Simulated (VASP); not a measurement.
Here is a VASP 6.6.1 calculation.

Contents of INCAR:

```
SYSTEM = MnRh
PREC     = Accurate       ! precision mode
ENCUT    = 520            ! plane-wave cutoff, eV
EDIFF    = 1E-7           ! SCF threshold, eV
ISMEAR   = -1             ! smearing method
SIGMA    = 0.05           ! smearing width, eV
LREAL    = .FALSE.        ! projectors in reciprocal space
LASPH    = .TRUE.         ! aspherical terms in the spheres
NELM     = 150            ! most SCF steps
ALGO     = Normal         ! electronic algorithm
ISIF     = 2              ! what is computed and relaxed
LWAVE    = .FALSE.        ! write WAVECAR
LCHARG   = .FALSE.        ! write CHGCAR
ISPIN    = 2              ! spin polarisation
MAGMOM   = 0.6 4          ! initial moments
LORBIT   = 11             ! projections on sites
LMAXMIX  = 4              ! l up to which the mixer works
GGA      = PE             ! functional
NBANDS   = 25             ! bands
```

The input KPOINTS:

```
Automatic mesh
0
G
  9 9 9
  0 0 0
```

Contents of POSCAR:

```
MnRh
1.0
    3.0440000000      0.0000000000      0.0000000000
    0.0000000000      3.0440000000      0.0000000000
    0.0000000000      0.0000000000      3.0440000000
Rh Mn
1 1
Direct
    0.5172450000      0.4890640000      0.5112090000
   -0.0043810000     -0.0156150000      0.0104210000
```

Potentials or basis: VASP PAW PBE potentials, release 64 (Rh_pv, Mn_pv).

The run is started by

```sh
$ cat potpaw_PBE.64/Rh_pv/POTCAR potpaw_PBE.64/Mn_pv/POTCAR > POTCAR
$ mpirun -np 1 vasp_std > vasp.out
```

(1) What does it give for the site moments?

(2) Estimate the largest force.

Answers

(1) Rh +0.50; Mn +3.49 μB.

(2) 0.404 eV/Å.

The PBE single point behind this (2 atoms in its input) took 3.8 min of wall time on one MPI rank of AMD EPYC 9R45 (Zen 5). The host was shared with other jobs.
